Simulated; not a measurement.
## NiO2: the effect of functional

NiO2:

```
Ni O
1.0
     2.78000    0.00000    0.00000
    -1.39000    2.40755    0.00000
     0.00000    0.00000    4.58728
Ni O
1 2
Direct
  0.00000 0.00000 0.50000
  0.33333 0.66667 0.29396
  0.66667 0.33333 0.70604
```

The cell comes from a database or a generator and needn't be the stable form of this composition.

The cell isn't the ideal one: volume scaled by 0.98.

Alike in all runs:

| Item | Value |
| --- | --- |
| Program | unnamed code |
| Task | single point |
| Potentials or basis | all-electron LAPW, scalar-relativistic |
| Cutoff | 446 eV (chosen from the basis error) |
| Basis error allowed | 0.002 eV/atom |
| k mesh | 11 × 11 × 6 |
| Occupations | fermi-dirac, width 0.05 eV |
| Spin | collinear spin, ferromagnetic start |
| Starting moments | [1.0, 0.0, 0.0] μB |

Question: One run gave: gap on the mesh 0.92 eV; pressure -0.7 GPa; largest force 0.21 eV/Å. Which functional did it use?
A. LDA
B. r2SCAN
C. PBEsol

Answer: C.

```tsv
functional	gap on the mesh (eV)	pressure (GPa)	largest force (eV/Å)
LDA	0.85	-7.3	0.59
PBEsol	0.92	-0.7	0.21
r2SCAN	1.42	-1.2	0.14
```

Caveats: an odd mesh through Γ misses points on the zone boundary, where band edges often lie; the starting moments weren't kept.

Wall-clock times with 3 atoms in the input: LDA single point, 30 s; PBEsol single point, 34 s; r2SCAN single point, 46 s. They ran on 4 threads of Intel Xeon at 2.7 GHz. Launch command: `dft run input.yaml --threads 4 --pin off --max-ram 12288MiB --backend cpu --events-out ev --progress --plain --runs-dir out`. This isn't a like-for-like benchmark. The hosts were shared, and the program was a development build.
